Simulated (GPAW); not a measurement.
Runs of GPAW 26.7.0 on BaTiO3. Symmetry: Pm-3m, No. 221, cubic system. Conventional cell: a = 4.006 Å, b = 4.006 Å, c = 4.006 Å, α = 90.00°, β = 90.00°, γ = 90.00°. Ba (site symmetry m-3m) is surrounded by 12 O at 2.83 Å. Around Ti (site symmetry m-3m) lie 6 O at 2.00 Å. O (site symmetry 4/mmm) has 2 Ti at 2.00 Å as nearest neighbours. 

```csv
task,level,potentials or basis,cell,k mesh,optimizer,fmax,max steps,convergence,target pressure,gap on the mesh (eV),pressure (GPa)
relaxation of cell and atoms,PBEsol,"PAW data sets generated in the run's folder for this functional, pw",relaxed,6 × 6 × 6,BFGS,0.02 eV/Å,60,density=1e-05 forces=0.0001,-,(b),0.1
relaxation of cell and atoms,PBEsol,"PAW data sets generated in the run's folder for this functional, pw",relaxed to 5 GPa,6 × 6 × 6,BFGS,0.02 eV/Å,60,density=1e-05 forces=0.0001,5 GPa,1.82,5.0
band structure,PBE,"GPAW PAW data sets (gpaw-data 1.2.1), pw",as given,7 × 7 × 7,-,-,-,-,-,1.84,3.0
relaxation of cell and atoms,PBEsol,"PAW data sets generated in the run's folder for this functional, pw",relaxed to 30 GPa,6 × 6 × 6,BFGS,0.02 eV/Å,60,density=1e-05 forces=0.0001,30 GPa,(c),30.0
relaxation of cell and atoms,PBEsol,"PAW data sets generated in the run's folder for this functional, pw",relaxed to 20 GPa,6 × 6 × 6,BFGS,0.02 eV/Å,60,density=1e-05 forces=0.0001,20 GPa,(a),20.0
relaxation of cell and atoms,PBEsol,"PAW data sets generated in the run's folder for this functional, pw",relaxed to 10 GPa,6 × 6 × 6,BFGS,0.02 eV/Å,60,density=1e-05 forces=0.0001,10 GPa,1.86,9.9
relaxation of cell and atoms,PBEsol,"PAW data sets generated in the run's folder for this functional, pw",relaxed to 2 GPa,6 × 6 × 6,BFGS,0.02 eV/Å,60,density=1e-05 forces=0.0001,2 GPa,1.79,2.2
band structure,r2SCAN,"GPAW PAW data sets (gpaw-data 1.2.1), pw",as given,7 × 7 × 7,-,-,-,-,-,2.20,0.0
```

Alike in all rows: no spin polarisation; cutoff (eV) 800; smearing fermi-dirac 0.05 eV.

Problem. Estimate the missing entries.

Solution. (a) 1.94; (b) 1.77; (c) 1.95.

Caveats: spin-orbit coupling is left out, which moves the levels of the heavy elements; the real-space grid changes only in steps as the cell moves (some runs); the PAW data sets were made with another functional, which shifts forces and pressure a little (some runs).

A k mesh can miss the band edges, and the runs leave out spin-orbit coupling on Ba.

Wall-clock times with 5 atoms in the input: PBEsol cell relaxation (6 runs), 2.4 to 3.7 min each; PBE band structure, 3 min; r2SCAN band structure, 8.6 min. They ran on one thread of Arm Neoverse V1. This isn't a like-for-like benchmark. The hosts were shared, so the times are rough.
